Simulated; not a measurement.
## Where the states of ScIn₃ lie

```cif
data_structure
_symmetry_space_group_name_H-M 'Pm-3m'
_symmetry_Int_Tables_number 221
_cell_length_a 4.4600
_cell_length_b 4.4600
_cell_length_c 4.4600
_cell_angle_alpha 90.000
_cell_angle_beta 90.000
_cell_angle_gamma 90.000
_cell_volume 88.72
loop_
_atom_site_label
_atom_site_type_symbol
_atom_site_symmetry_multiplicity
_atom_site_Wyckoff_symbol
_atom_site_fract_x
_atom_site_fract_y
_atom_site_fract_z
_atom_site_occupancy
Sc1 Sc 1 a 0.00000 0.00000 0.00000 1
In1 In 3 c 0.00000 0.50000 0.50000 1
```

The runs use the primitive cell with vectors (4.460, 0.000, 0.000), (0.000, 4.460, 0.000), (0.000, 0.000, 4.460) Å, to which the k mesh refers.

The structure is cubic, space group Pm-3m (No. 221). Conventional cell: a = 4.460 Å, b = 4.460 Å, c = 4.460 Å, α = 90.00°, β = 90.00°, γ = 90.00°. Sc (site symmetry m-3m) is surrounded by 12 In at 3.15 Å. Around In (site symmetry 4/mmm) lie 4 Sc at 3.15 Å and 8 In at 3.15 Å.

The cell is COD entry 1539387, as deposited and not checked against the literature; nothing was relaxed.

No spin–orbit coupling, which matters for the heavy atoms here.

All numbers below come from an electronic-structure code, DFT, PBE, all-electron LAPW, scalar-relativistic.

Settings: a Γ-centred 8×8×8 k mesh, Fermi–Dirac smearing of 0.08 eV, basis error target 1 meV/atom, no spin polarisation.

States per eV and cell, averaged over 0.6 eV, from -10.0 to 2.4 eV, with energies (bin centres) from the Fermi level; empty bins are left out. The partial columns, the largest 3 alone, are projections on Löwdin-orthogonalised atomic shells (those that the program's projection atoms carry: the occupied ones and, for some elements, an empty d or f shell; other empty shells have no column), summed over atoms of an element. Weights on diffuse s and p shells depend on that basis and aren't pure angular character.

| E (eV) | total | In 5p | Sc 3d | In 5s |
| --- | --- | --- | --- | --- |
| -9.8 | 0.15 | 0.03 | 0.00 | 0.09 |
| -9.2 | 0.47 | 0.15 | 0.00 | 0.24 |
| -8.6 | 0.75 | 0.29 | 0.01 | 0.38 |
| -8.0 | 0.86 | 0.36 | 0.02 | 0.43 |
| -7.4 | 0.67 | 0.30 | 0.03 | 0.31 |
| -6.8 | 0.74 | 0.34 | 0.04 | 0.31 |
| -6.2 | 1.14 | 0.51 | 0.04 | 0.51 |
| -5.6 | 1.32 | 0.54 | 0.07 | 0.66 |
| -5.0 | 1.36 | 0.50 | 0.13 | 0.68 |
| -4.4 | 1.05 | 0.42 | 0.12 | 0.47 |
| -3.8 | 0.84 | 0.39 | 0.10 | 0.31 |
| -3.2 | 1.45 | 0.90 | 0.17 | 0.30 |
| -2.6 | 1.55 | 1.05 | 0.21 | 0.21 |
| -2.0 | 2.10 | 1.48 | 0.39 | 0.16 |
| -1.4 | 2.44 | 1.42 | 0.79 | 0.17 |
| -0.8 | 1.66 | 0.79 | 0.69 | 0.13 |
| -0.2 | 2.00 | 0.78 | 0.78 | 0.36 |
| 0.4 | 1.66 | 0.61 | 0.70 | 0.26 |
| 1.0 | 3.03 | 0.85 | 1.64 | 0.38 |
| 1.6 | 5.66 | 0.75 | 4.27 | 0.29 |
| 2.2 | 3.60 | 0.61 | 2.07 | 0.57 |

Q: Where is the centre of the filled Sc 3d states between -14 eV and the top of the filled states?

A: -1.98 eV from the Fermi level.

The run behind this (4 atoms in its input) took 53 s of wall time on one thread of Arm Neoverse V2, with a peak memory of 0.47 GiB. The command was `dft run input.yaml --threads 1 --pin off --max-ram 4096MiB --backend cpu --events-out ev --progress --plain --runs-dir out`. The host was shared, and the program was a development build.
